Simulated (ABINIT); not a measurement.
# ZrO2 in ABINIT: convergence with cutoff

Input of the first run (cutoff 9 Ha); the others differ in this setting and in those tied to it:

Contents of run.abi:

```
pp_dirpath "./"
pseudos "Zr.LDA_PW-JTH.xml, O.LDA_PW-JTH.xml"

acell 6.8016465252 6.8016465252 6.8016465252
rprim
     0.0000000000     0.7071067812     0.7071067812
     0.7071067812     0.0000000000     0.7071067812
     0.7071067812     0.7071067812     0.0000000000
ntypat 2
znucl 40 8
natom 3
typat 1 2 2
xcart
     0.0000000000     0.0000000000     0.0000000000
     3.8176090587     3.8176090587     3.8176090587
     1.2725363529     1.2725363529     1.2725363529 Angstrom

ecut 9.0
pawecutdg 58.8

kptopt 1
ngkpt 9 9 9
nshiftk 1
shiftk 0.0 0.0 0.0

ixc 7

nband 16
occopt 4
tsmear 0.05 eV

nstep 100
tolvrs 1.0e-9

iomode 3
prtwf 0
prtden 0
prteig 0
prtebands 0
```

Potentials or basis: JTH PAW LDA v2.0.

Launch:

```bash
$ abinit run.abi > log 2>&1
```

Measurements of this composition are mostly on another form, of space group No. 14.

Hardware: 1 thread of Arm Neoverse V2 (shared host).

Problem. The values tried are 9 Ha, 11.5 Ha, 14 Ha, 16 Ha, 19.5 Ha, 23 Ha, 26.5 Ha, 31 Ha, 37 Ha, loosest first. From which on does the gap on the mesh stay within 0.01 eV of the tightest run that finished?

Solution. From 19.5 Ha on.

```csv
cutoff,energy less the tightest run (meV/atom),gap on the mesh (eV),SCF cycles,CPU time (s),peak memory (GiB)
9 Ha,4212.07,3.040,11,5.9,0.09
11.5 Ha,1212.15,3.294,12,9.9,0.1
14 Ha,304.18,3.267,11,10,0.1
16 Ha,91.15,3.306,11,13,0.1
19.5 Ha,27.59,3.292,11,18,0.11
23 Ha,23.09,3.292,12,22,0.11
26.5 Ha,15.17,3.293,12,26,0.12
31 Ha,5.12,3.293,12,35,0.13
37 Ha,0.00,3.294,12,48,0.15
```

Not settled before the last step: the energy (to 1 meV/atom). The tightest run that finished is the yardstick and may itself not be fully converged.

Caveat, for the tightest run too: an odd mesh through Γ misses points on the zone boundary, where band edges often lie.
